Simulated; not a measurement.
Input and command of a plane-wave DFT calculation:

```yaml
crystal:
  lattice:
    - [2.9631049029, -5.1331757292, 0.0002413075]
    - [2.9631049029, 5.1331757292, 0.0002413075]
    - [-1.9570738245, 0.0, 6.3776714783]
  atoms:
    - { symbol: Zn, position: [0.6674348178, 0.3325651822, 0.0] }
    - { symbol: Zn, position: [0.3325651822, 0.6674348178, 0.0] }
    - { symbol: P, position: [0.9425218529, 0.9425218529, 0.8272758003] }
    - { symbol: P, position: [0.0574781471, 0.0574781471, 0.1727241997] }
    - { symbol: S, position: [0.5834052472, 0.9165891036, 0.7474416891] }
    - { symbol: S, position: [0.0834108964, 0.4165947528, 0.2525583109] }
    - { symbol: S, position: [0.7495567304, 0.7495567304, 0.2509755102] }
    - { symbol: S, position: [0.2504432696, 0.2504432696, 0.7490244898] }
    - { symbol: S, position: [0.4165947528, 0.0834108964, 0.2525583109] }
    - { symbol: S, position: [0.9165891036, 0.5834052472, 0.7474416891] }
basis:
  ecutwfc: 420
kpoints:
  mp_grid: { grid: [6, 6, 4] }
hamiltonian:
  xc: pbe
  dispersion: d3bj
scf:
  occupations: { method: gaussian, width: 0.02 }
output:
  forces: true
  stress: true
  eigenvalues: true
relax:
  adjacent_minimum: "off"
  f_tol: 0.005
  max_steps: 80
  cell: { stress_tol: 0.05 }
```

```bash
dft run input.yaml --threads 2 --pin off --max-ram 5120MiB --backend cpu --events-out ev --progress --plain --runs-dir out
```

Processor: INTEL(R) XEON(R) PLATINUM 8581C CPU @ 2.10GHz (Emerald Rapids), 2 threads, on a host shared with other jobs.

Q: Estimate time, memory and problem size.

A: About 19 s on 2 threads of INTEL(R) XEON(R) PLATINUM 8581C CPU @ 2.10GHz (Emerald Rapids), with other jobs on the host, peak memory 0.74 GiB. It solves 45 bands at 47 k points (the mesh reduced by the symmetry that the task leaves, which can be less than the crystal's) with about 3781 plane waves (on the last cell), in 14 SCF iterations over 2 ionic steps.
